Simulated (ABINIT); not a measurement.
TaC:

```
Ta C
1.0
     0.00000    2.22300    2.22300
     2.22300    0.00000    2.22300
     2.22300    2.22300    0.00000
Ta C
1 1
Direct
  0.00000 0.00000 0.00000
  0.50000 0.50000 0.50000
```

Program: ABINIT 10.8.3 (patched build). Alike in all runs: potentials or basis JTH PAW PBE v2.0; cell as given; smearing fermi-dirac 0.05 eV.

Q: Order these runs on this cell by their pressure, lowest first.
A. level rPW86PBE; spin SOC, no magnetisation; k mesh 10 × 10 × 10; cutoff (eV) 544; fine-grid cutoff 1088.46 eV; mesh quality not flagged
B. level PBEsol; spin off; k mesh 4 × 4 × 4; cutoff (eV) 544; fine-grid cutoff 1088.46 eV; mesh quality coarse
C. level HCTH407; spin off; k mesh 10 × 10 × 10; cutoff (eV) 544; fine-grid cutoff 1088.46 eV; mesh quality not flagged
D. level r2SCAN; spin off; k mesh 10 × 10 × 10; cutoff (eV) 653; fine-grid cutoff 1251.72 eV; mesh quality not flagged
E. level AM05; spin SOC, no magnetisation; k mesh 10 × 10 × 10; cutoff (eV) 544; fine-grid cutoff 1088.46 eV; mesh quality not flagged

A: C (-4.8 GPa), E (-2.9 GPa), B (0.1 GPa), D (5.5 GPa), A (16.4 GPa).

Caveats: some runs use coarse meshes; the PAW data sets were made with another functional, which shifts forces and pressure a little (some runs); so large a pressure means that the cell lies far from this level's equilibrium, or that cutoff or potentials fall short (some runs); the potentials were made for another functional, which shifts forces and pressure (some runs).

Wall times with 2 atoms in the input: PBEsol single point, 12 s; HCTH407 band structure, 44 s; AM05 band structure with spin-orbit coupling, 2.5 min; rPW86PBE band structure with spin-orbit coupling, 2.8 min; r2SCAN band structure, 3.4 min. They ran on one thread of Arm Neoverse V1. Launch command: `abinit run.abi > log 2>&1`. The times give a sense of scale, and aren't a controlled comparison. The hosts were shared, so the times are rough.
